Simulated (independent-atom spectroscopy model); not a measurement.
**Neutron scattering length density of Ba₂H₆Pt**

Material: Ba₂H₆Pt, density 5.971 g/cm³ (from a DFT-relaxed cell). Calculated from tabulated bound coherent scattering lengths (real part) and cross sections, with absorption scaled as 1/v; nuclear scattering only.

Wavelength 2.5 Å, hydrogen as the natural mixture.

* Scattering length density: -0.204 × 10⁻⁶ Å⁻²
* Critical q: none (negative SLD)
* Absorption coefficient: 0.152 cm⁻¹
* Incoherent coefficient: 3.64 cm⁻¹
* N × coherent cross section (no crystal structure): 0.216 cm⁻¹
* 1/e length, absorption and incoherent: 2.64 mm
* X-ray scattering length density at Cu Kα (rₑNΣf₁, Henke): 40.4 × 10⁻⁶ Å⁻²
